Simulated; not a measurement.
Li$_{3}$Ga$_{2}$ (R-3m) under several functionals

Plane-wave DFT with scalar-relativistic PAW potentials. The same structure was relaxed (cell and atoms, symmetry kept) in separate runs at each level. No spin polarisation.

| level | cutoff (eV) | k mesh | V (Å³/atom) | a (Å) | c (Å) | B0 (GPa) |
| --- | --- | --- | --- | --- | --- | --- |
| PBE+D3(BJ) | 420 | 12×12×12 | 14.082 | 4.267 | 13.399 | – |
| PBEsol | 420 | 12×12×12 | 14.646 | 4.308 | 13.669 | – |
| r2SCAN | 500 | 12×12×12 | 14.888 | 4.327 | 13.774 | – |

Question: Where does PBE (420 eV, k mesh 12×12×12) fall?

Answer: V (Å³/atom) 15.248, a (Å) 4.372, c (Å) 13.815, B0 (GPa) 38. Its volume is the largest of the set. The usual order of volumes, PBEsol < PBE, holds here (14.646, 15.248 Å³/atom). As a rule PBEsol, built on the gradient expansion of slowly varying densities, lies between LDA and PBE; PBE's stronger gradient term for exchange weakens bonds. Adding D3 to PBE changes the volume by -7.6 %; the term is attractive, so it pulls cells in. In metals the pairwise form ignores screening by the conduction electrons and often pulls in too far. r2SCAN lies 2.4 % under PBE in volume.

Run times: 11 of the runs behind this (inputs of 5 atoms) needed 41 s to 8.6 min of wall time each (median 53 s), on one thread of Arm Neoverse V2 or Intel Xeon at 2.5 GHz (Skylake/Cascade Lake), where recorded. Some hosts were shared, and the program was a development build.
